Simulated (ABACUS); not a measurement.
Crystal: CsI.

```
Cs I
1.0
     4.56670    0.00000    0.00000
     0.00000    4.56670    0.00000
     0.00000    0.00000    4.56670
Cs I
1 1
Direct
  0.00000 0.00000 0.00000
  0.50000 0.50000 0.50000
```

* Program: ABACUS 3.10.1
* Task: relaxation of cell and atoms
* Functional: LDA
* Potentials or basis: GBRV ultrasoft 1.5 LDA
* Cutoff: 544 eV
* Density cutoff: 4354 eV
* Basis: plane waves
* k mesh: 5 × 5 × 5
* Occupations: fermi-dirac, width 0.05 eV
* Spin: no spin polarisation

At the start: pressure -1.5 GPa; volume 47.62 Å³/atom.

**Question.** How do energy, volume and symmetry change on relaxing?

**Answer.** Over 4 steps the energy falls by 25.8 meV/atom and the volume is 42.65 Å³/atom (-10.4 %); space group Pm-3m (No. 221, to 0.05 Å).

Step by step:
```
step  energy change (eV)  largest force (eV/Å)  pressure (GPa)  volume (Å³)
   1              0.0000                0.0000           -1.45        95.24
   2             -0.0077                0.0000           -1.37        94.36
   3             -0.0488                0.0000            0.44        82.90
   4             -0.0516                0.0000           -0.07        85.31
```

Final structure:
```
Cs I
1.0
     4.40216    0.00000    0.00000
     0.00000    4.40216    0.00000
     0.00000    0.00000    4.40216
Cs I
1 1
Direct
  0.00000 0.00000 0.00000
  0.50000 0.50000 0.50000
```

Caveat: there are fewer bands than atomic start orbitals, so a level may be missed at k points of high symmetry; the volume moved by -10 % from the deposited cell, more than functionals usually miss.

Cost: the LDA cell relaxation behind this (2 atoms in its input) took 2.2 min of wall time on 4 MPI ranks of Intel Xeon Platinum 8375C (Ice Lake). The host was shared, so the time is rough.
